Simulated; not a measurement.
## Al on a Ti site in TiO2

Level of theory: PBE, collinear spin where a state has unpaired electrons to hold, scalar-relativistic; plane waves to 420 eV (PAW set soft_2), k-mesh 2×2×2 shifted by half a step.

The relaxed host crystal (Kohn–Sham gap 2.12 eV over the whole zone):

```xyz
6
Lattice="-1.8996 1.8996 4.8489 1.8996 -1.8996 4.8489 1.8996 1.8996 -4.8489" Properties=species:S:1:pos:R:3 pbc="T T T"
Ti    0.0000    0.0000    0.0000
Ti    0.0000    1.8996    2.4244
O     0.0000    1.8996    4.4268
O     0.0000    0.0000    2.0024
O     0.0000    1.8996    0.4220
O     0.0000    0.0000    7.6953
```

Supercell of 30 atoms, rows of the matrix [[-1,0,-2],[0,-2,-1],[-1,1,1]] times the cell vectors; Al on a Ti site at (0.000, 0.000, 0.000) in fractions of the cell above. Atoms are relaxed at the host's cell; charged cells sit in a uniform background.

The defect was relaxed in the charges 0, -1. Distances from the Al atom (Å), by shell of the perfect crystal:

| shell | perfect crystal | state A | state B |
| --- | --- | --- | --- |
| 6 O | 1.96 (1.95 to 2.00) | 1.92 (1.91 to 1.95) | 1.93 (1.92 to 1.94) |

| state | moment of the cell (μB) | moment on Al (μB) | gap of the cell on the mesh (eV) | carriers |
| --- | --- | --- | --- | --- |
| A | 1.00 | 0.00 | 0.00 | in a band of the host or near its edge |
| B | 0.00 | 0.00 | 2.39 | none in the bands |

On this mesh the host's own supercell has a gap of 2.32 eV.

Task: Which state has which charge?

Result: A has charge 0; B has charge -1.

Task: What do these numbers say about the valence and the carriers?

Result: At charge 0 a carrier lies in a band of the host or at its edge (levels aligned by the semicore states), so it isn't shown to be bound to the defect (semilocal functionals spread carriers too far and can miss a bound one), and no level is taken from that state.

No formation energy is given for the neutral state, since the neutral cell holds a carrier in a band.

No transition between neighbouring charges can be given. Lowest charge for a Fermi level at mid gap: -1, at the conduction band bottom: -1 (among the charges 0, -1). With the Fermi level at the valence band top the state -1 costs 2.91 eV, and 1.85 eV with the Fermi level at mid gap, which lies 1.06 eV above the valence band top; atoms are taken from and to the elements' standard states.

Caveats: semilocal functionals make gaps too small, which shifts levels too; small supercell, so energies and levels can be off by tenths of an eV; the atoms kept the symmetry of the start, so a distorted state could lie lower; the program doubts the potential alignment, as is usual in cells this small.

Run times: 6 of the runs behind this took 3.7 to 83 s of wall time each (median 15 s), on 8 threads of Arm Neoverse V1. Of these: PBE single point (30 atoms), 3.7 s; PBE cell relaxation (6 atoms), 10 s; PBE relaxation (2 runs, 30 atoms), 19 to 83 s each; PBE phonon run, 66 s. Launch command: `dft run input.yaml --threads 8 --pin off --max-ram 16384MiB --backend cpu --events-out ev --progress --plain --runs-dir out`. The times give a sense of scale, and aren't a controlled comparison. The machines were shared, so the times are rough. The program was a development build.
